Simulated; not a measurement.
**¹¹⁹Sn Mössbauer parameters in SnCl2**

Cell: an entry of the Crystallography Open Database (COD), its atoms then relaxed with PBE in this cell.

Space group Pnma (No. 62); a = 7.7930, b = 4.4300, c = 9.2070 Å.

```
site  Wyckoff  site symmetry       x       y       z
  Sn       4c            .m.  0.2309  0.2500  0.9275
 Cl5       4c            .m.  0.0172  0.2500  0.1534
 Cl9       4c            .m.  0.6435  0.2500  0.9211
```

One atom of each set is listed.

All values are calculated (DFT, PBE, plane waves and PAW, scalar-relativistic, 420 eV cutoff, Γ-centred 4×6×3 k-points, Fermi–Dirac smearing 0.01 eV), not measured.

Isomer shifts (against SnO₂) follow from the electron density at the nucleus, δ = α(ρ − ρ₀), with α = 0.099 mm s⁻¹ a₀³ and ρ₀ = 183191.44 a₀⁻³ from a line fitted to 8 measured compounds at this level of theory (rms miss 0.12 mm/s). ΔE_Q = ½eQV_zz(1 + η²/3)^½ with Q = -0.132 b for the 23.9 keV state.

Problem. Where do the absorption lines lie?

Solution. Sn (4 atoms a cell): δ = 4.15, |ΔE_Q| = 0.59 mm/s, a doublet at 3.85 and 4.45 mm/s.

Without spin–orbit coupling (the program notes it for Sn) the gradients can shift by some per cent, and by up to a factor of two, as the program warns. Shifts outside the range of the fitted compounds (-0.5 to 3.2 mm/s for Sn) are extrapolations.

The run behind this (12 atoms in its input) took 90 s on one thread of Arm Neoverse V2, with a peak memory of 0.76 GiB. Command: `dft run input.yaml --threads 1 --pin off --max-ram 3072MiB --backend cpu --events-out ev --progress --plain --runs-dir out`. The host was shared, and the program was a development build.
